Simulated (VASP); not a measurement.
Runs of VASP 6.6.1 on KPt. It takes space group P-6m2 (No. 187, hexagonal). Conventional cell: a = 3.001 Å, b = 3.001 Å, c = 5.346 Å, α = 90.00°, β = 90.00°, γ = 120.00°. Pt (site symmetry -6m2) has 6 Pt at 3.00 Å and 6 K at 3.19 Å as nearest neighbours. K (site symmetry -6m2) is surrounded by 6 K at 3.00 Å and 6 Pt at 3.19 Å. The cell comes from a database or a generator and needn't be the stable form of this composition.

```csv
task,level,potentials or basis,spin,U,cell,k mesh,cutoff (eV),smearing,LDAUTYPE,hund's J,optimiser,other keys,gap on the mesh (eV),pressure (GPa)
relaxation of the atoms,revPBE+U,"VASP PAW PBE potentials, release 64 (Pt, K_pv)",off,"Pt d U = 3 eV, J = 1.0 eV","atoms relaxed from: atoms moved at random, drawn with an rms of 0.1 Å",10 × 10 × 5,500,fermi-dirac 0.02 eV,1,1,BFGSLineSearch,-,none,3.5
single point,LDA,"VASP PAW LDA potentials, release 64 (Pt, K_pv)",off,-,as given,10 × 10 × 5,500,gaussian 0.05 eV,-,-,-,-,none,(a)
density of states,PBE+U,"VASP PAW PBE potentials, release 64 (Pt, K_sv)","SOC, no magnetisation",Pt d U = 2 eV,volume scaled by 0.96,7 × 7 × 4,520,methfessel-paxton 0.2 eV,-,-,-,-,-,2.5
single point,RPBE+D3(BJ)+U,"VASP PAW PBE potentials, release 64 (Pt, K_sv)",off,Pt d U = 5.3 eV,as given,10 × 10 × 5,520,methfessel-paxton 2 0.2 eV,-,-,-,ISMEAR = 2; SIGMA = 0.2,none,-24.9
```

Task: Fill in the values left out.

Result: (a) -5.4.

Caveats: the U is typed as a test and isn't derived for this compound (some runs); the PAW data sets were made with another functional, which shifts forces and pressure a little (some runs); U without spin polarisation on a metal has little footing (some runs); pairwise dispersion overbinds metals, which lowers pressure and volume (some runs).

A k mesh can miss the band edges, and rows without SOC leave out spin-orbit coupling on Pt.

A gap of «none» marks a metal or a gap under the smearing width.

The runs don't all hold the same shells in valence.

Time and hardware: 4 timed runs behind this (inputs of 2 atoms) took 6.3 s to 4.1 min of wall time each, on one MPI rank of Intel Xeon Platinum 8559C (Emerald Rapids). Of these: LDA single point, 6.3 s; RPBE+D3(BJ)+U single point, 9.1 s; revPBE+U relaxation, 4.1 min. This isn't a like-for-like benchmark. The hosts were shared with other jobs, which can slow a run.
